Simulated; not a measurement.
A sound run on GaNi (Pm-3m), parallel moments (DFT, r2SCAN, PAW with the program's default frozen-core files, scalar-relativistic):

```yaml
crystal:
  lattice:
    - [2.886, 0.0, 0.0]
    - [0.0, 2.886, 0.0]
    - [0.0, 0.0, 5.772]
  atoms:
    - { symbol: Ga, position: [0.0, 0.0, 0.0] }
    - { symbol: Ga, position: [0.0, 0.0, 0.5] }
    - { symbol: Ni, position: [0.5, 0.5, 0.25], spin: 1.5 }
    - { symbol: Ni, position: [0.5, 0.5, 0.75], spin: 1.5 }
magnetization:
  spin_polarized: true
kpoints:
  mp_grid: { grid: [10, 10, 5] }
scf:
  occupations: { method: fermi_dirac, width: 0.05 }
  lower_state_search: "off"
hamiltonian:
  xc: r2scan
  pseudopotentials: { kind: paw }
output:
  forces: true
  stress: true
  eigenvalues: true
  populations: true
  write_density: true
  write_potential: true
  elf: true
  volumetric_format: npy
```

It converged in 23 iterations. The moments died out: the run ends unmagnetised. Pressure -1.34 GPa.

The input is then changed, output keys apart:

```diff
-  mp_grid: { grid: [10, 10, 5] }
+  mp_grid: { grid: [10, 10, 5], shift: [0.5, 0.5, 0.5] }
+  initial_density: { chi_scale: 0.0 }
+  dispersion: d3bjatm
```

Q: What happens?

A: The run converged. Free energy -19273.2217 eV against -19272.5546 eV (not comparable, since the functional, the files or the filling changed), cell moment 0.00 μB, pressure -2.91 GPa.
```
Engine: dft
Pseudopotentials: kind: paw
Pseudopotential: Ga, paw, valence charge 13, recommended cutoff 500 eV (meta_gga), Ga.paw
Pseudopotential: Ni, paw, valence charge 18, recommended cutoff 500 eV (meta_gga), Ni.paw
Functional definition: r2SCAN
  parameter k0 = 0.174
  parameter k1 = 0.065
  parameter a1 = 4.9479
  exchange = r2scan_x(k0 = k0, k1 = k1, a1 = a1)
  correlation = r2scan_c
Crystal: 4 atoms, lattice volume = 48.075 Å³
Basis set: ecut = 500 eV, 1229 PW (Γ), exchange–correlation on 96×96×180 points (64 copies of the dense FFT grid, shifted against one another)
Bands: 39, of which v1, the nominal top of the filled ones, is band 31 counted from 1 (30 counted from 0)
Symmetry: 32 space group operations
Space group: Pm-3m (ITA 221), of the structure as read, at distance tolerance 3.6e-5 Å
Magnetic group: BNS 221.92 (UNI 1594), of the structure as read, at distance tolerance 3.6e-5 Å
k-points: 45 of 500
[...]
--- Stress (GPa, compression-positive) ---
       -2.911731      -0.000000       0.000000
        0.000000      -2.911731       0.000000
        0.000000       0.000000      -2.911731
  P = ⅓ Tr σ = -2.9117 GPa (-29.117 kbar)
--- Band table (eV; the first three rows and the last of 90) ---
  k-point 0 ↑: bands = ["-90.2943", "-90.2929", "-49.2546", "-49.2318", "-49.2318", "-49.2318", "-49.2300", "-49.2300", "0.7262", "0.7262", "0.7767", "0.9607", "0.9650", "0.9669", "1.0643", "1.0643", "1.0660", "1.0842", "3.9119", "7.6856", "9.7648", "13.5210", "13.5210", "13.7550", "14.2153", "14.2989", "15.0260", "15.0712", "15.0712", "15.0922", "15.9135", "21.4401", "21.4401", "21.5657", "25.864 …
  k-point 1 ↑: bands = ["-90.2941", "-90.2932", "-49.2503", "-49.2361", "-49.2314", "-49.2314", "-49.2303", "-49.2303", "0.7358", "0.7670", "0.7755", "0.9238", "0.9802", "0.9839", "1.0447", "1.0452", "1.0688", "1.0806", "4.3040", "6.2443", "11.5469", "13.4304", "13.5617", "13.7038", "14.3592", "14.4067", "14.8411", "14.8796", "15.0761", "15.0886", "16.1667", "19.2309", "22.0293", "22.1104", "24.46 …
  k-point 2 ↑: bands = ["-90.2937", "-90.2937", "-49.2432", "-49.2432", "-49.2309", "-49.2309", "-49.2309", "-49.2309", "0.7514", "0.7514", "0.8515", "0.8515", "1.0122", "1.0122", "1.0145", "1.0145", "1.0747", "1.0747", "5.0871", "5.0871", "12.9193", "12.9193", "13.6301", "13.6301", "14.5957", "14.5957", "14.6047", "14.6047", "15.0824", "15.0824", "17.1718", "17.1718", "23.0877", "23.0877", "23.16 …
  k-point 44 ↓: bands = ["-90.2909", "-90.2909", "-49.2513", "-49.2513", "-49.2513", "-49.2513", "-49.2391", "-49.2391", "0.7712", "0.7712", "0.8785", "0.8785", "0.8792", "0.8792", "1.0423", "1.0423", "1.2120", "1.2120", "10.7506", "10.7506", "12.4464", "12.4464", "12.4671", "12.4671", "14.4839", "14.4839", "15.4252", "15.4252", "16.0421", "16.0421", "16.6719", "16.6719", "18.2616", "18.2616", "19 …
--- Löwdin populations: 4 sites ---
  site symbol       q [e]    m [muB]
     0     Ga     13.4641     0.0000
     1     Ga     13.4641     0.0000
     2     Ni     17.4086     0.0000
     3     Ni     17.4086     0.0000
  spilling = 0.004108 (of n_electrons = 62.000000)
```

Run times: of two timed runs behind this (inputs of 4 atoms), the shorter took 29 s of wall time and the longer 66 s, on 2 threads of Intel Xeon Platinum 8259CL (Skylake/Cascade Lake). Launch command: `dft run input.yaml --threads 2 --pin off --max-ram 6144MiB --backend cpu --events-out ev --progress --plain --runs-dir out`. The hosts were shared, and the program was a development build.
